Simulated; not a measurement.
# One structure, 4 elements: GaN, GaP, GaAs, GaSb

Plane-wave DFT with scalar-relativistic PAW potentials, cutoff 420 eV, Γ-centred meshes chosen by cell and gap, Gaussian smearing with energies taken to zero width. Every cell was relaxed (cell and atoms) in a run of its own, within the symmetry of its start. Functional: PBEsol.

All members share space group P6_3mc and the same sites; only the element on one set of sites changes (N, P, As, Sb). Members needn't be the stable form of their composition. Energies over the elements, where given, are against the elements' standard states in the same functional (H₂, N₂, O₂ and halogens uncorrected, Hg as a solid). The first member:

Space group P6_3mc (No. 186). a = 3.183 Å, b = 3.183 Å, c = 5.185 Å, α = 90.00°, β = 90.00°, γ = 120.00°
```json
{"atom": "Ga", "site": "2b", "symmetry": "3m.", "x": "0.6667", "y": "0.3333", "z": "0.4992"}
{"atom": "N", "site": "2b", "symmetry": "3m.", "x": "0.6667", "y": "0.3333", "z": "0.8758"}
```

Q: How do size, gap and binding change down the group?

A:
```csv
compound,V (Å³/atom),a (Å),c (Å),gap on mesh (eV),energy over elements (eV/atom)
GaN,11.37,3.183,5.185,1.88,-0.587
GaP,20.10,3.833,6.319,1.29,-0.402
GaAs,22.66,3.989,6.576,0.43,-0.308
GaSb,28.49,4.305,7.101,0.00,-0.113
```

Over the series the volume grows at each step down the group; a gap opens only for N, P, As (gaps under about 0.1 eV aren't resolved; a zero can be real, or an error of the semilocal functional, which closes small gaps); binding against the elements weakens. Less electronegative, larger anions gain less from charge transfer and lattice energy, in line with the weaker binding.

Spin-orbit coupling is left out, which matters for the bands of heavy elements.

Time and hardware: 9 timed runs behind this (inputs of 2 to 4 atoms) took 1.2 to 38 s of wall time each (median 6.3 s), on 1 to 8 threads of various AMD EPYC, Arm Neoverse and Intel Xeon processors (where recorded). Launch command of the longest: `dft run input.yaml --threads 4 --pin off --max-ram 11264MiB --backend cpu --events-out ev --progress --plain --runs-dir out`. Some hosts were shared, so the times are rough. The program was a development build.
